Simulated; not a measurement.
**ZnIr: what symmetry allows forces and stress to be**

```
Zn Ir
1.0
     2.77718    0.00000    0.00000
    -1.38859    2.40511    0.00000
     0.00000    0.00000    4.16386
Zn Ir
1 1
Direct
  0.80170 0.33333 0.50000
  0.00000 0.00000 0.00000
```

Method: DFT PBEsol, scalar-relativistic, plane waves, PAW.

Cutoff 420 eV; k points 15×15×10 on the computed 2-atom cell (Γ-centred); Gaussian smearing, width 0.10 eV; no spin polarisation.

This distorted cell has space group Pm, with 2 operations.

Task: Without a calculation: in which directions can each atom feel a force?

Result: A force must be left unchanged by every operation that keeps its atom in place, so it lies in the space that those operations leave fixed. Atoms that the group maps onto each other feel forces of one size.
```tsv
atom	site symmetry	operations at the site	equivalent to atom	allowed force (Cartesian)
Zn1	m	2	1	in the plane normal to (0.00, 0.00, 1.00)
Ir2	m	2	2	in the plane normal to (0.00, 0.00, 1.00)
```

That leaves 4 independent force components of 6, tied by 2 conditions that the forces sum to zero, so 2 remain. A relaxation in this cell that keeps the symmetry moves the atoms in these directions alone.

Task: And the stress tensor?

Result: It must be invariant under the point group, which leaves 4 independent components: yz, xz vanish.

Task: Do the computed values obey this?

Result: Yes. Forces (eV/Å):
```
Zn1 -0.928  0.436  0.000
Ir2  0.928 -0.436  0.000
```

Stress (GPa, compression positive, xx yy zz yz xz xy): -3.55 -3.10 6.16 0.00 0.00 -4.09. The program imposes the same operations on density, forces and stress, so this confirms the analysis and is no independent test of the calculation.

Spin–orbit coupling is left out, which can shift energies with elements as heavy as these.

Run time: the PBEsol single point behind this (2 atoms in its input) needed 83 s (wall time) on one thread (processor not recorded). The command was `dft run input.yaml --threads 1 --pin off --max-ram 1331MiB --backend cpu --events-out ev --progress --plain --runs-dir out`. The program was a development build.
